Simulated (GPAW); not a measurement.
Runs of GPAW 26.7.0 on P2W. It takes space group C2/m (No. 12, monoclinic). The conventional cell has a = 8.500 Å, b = 3.168 Å, c = 7.466 Å, α = 90.00°, β = 119.37°, γ = 90.00°. Around W (site symmetry m) lie 8 P at 2.46 to 2.64 Å. P (site symmetry m) is surrounded by 5 W at 2.49 to 2.64 Å and 3 P at 2.76 to 2.78 Å. P (site symmetry m) has 1 P at 2.19 Å and 3 W at 2.46 to 2.48 Å as nearest neighbours. 

| task | level | potentials or basis | k mesh | cutoff (eV) | maxiter | band path | band points | convergence | gap on the mesh (eV) | pressure (GPa) | largest force (eV/Å) |
| --- | --- | --- | --- | --- | --- | --- | --- | --- | --- | --- | --- |
| band structure | LDA | the program's PAW data sets (release 1.2.1) made for this functional, pw | 6 × 6 × 3 | 600 | 150 | XGY,LGZ,NGM,RG | 100 | - | - | -5.5 | 0.19 |
| single point | PBEsol | PAW data sets generated in the run's folder for this functional, pw | 9 × 9 × 4 | 600 | 150 | - | - | - | none | -2.1 | 0.16 |
| single point | LDA | the program's PAW data sets (release 1.2.1) made for this functional, pw | 7 × 7 × 4 | 450 | 120 | - | - | default | none | -5.5 | (a) |
| band structure | PBEsol | PAW data sets generated in the run's folder for this functional, pw | 6 × 6 × 3 | 600 | 150 | XGY,LGZ,NGM,RG | 100 | - | - | -2.1 | 0.16 |

Alike in all rows: no spin polarisation; cell as given; smearing fermi-dirac 0.05 eV.

Q: Estimate the missing entries.

A: (a) 0.20.

Caveats: the cutoff is short for stress and forces, so pressures can be off by a GPa or more (some runs).

A k mesh can miss the band edges, and the runs leave out spin-orbit coupling on W.

A gap of «none» marks a metal or a gap under the smearing width.

Not every run made on this cell is shown here.

Wall-clock times with 6 atoms in the input: LDA single point, 58 s; LDA band structure, 5.9 min; PBEsol band structure, 7.6 min; PBEsol single point, 7.6 min. They ran on one thread of various AMD EPYC and Arm Neoverse processors. The times give a sense of scale, and aren't a controlled comparison. The hosts were shared, so the times are rough.
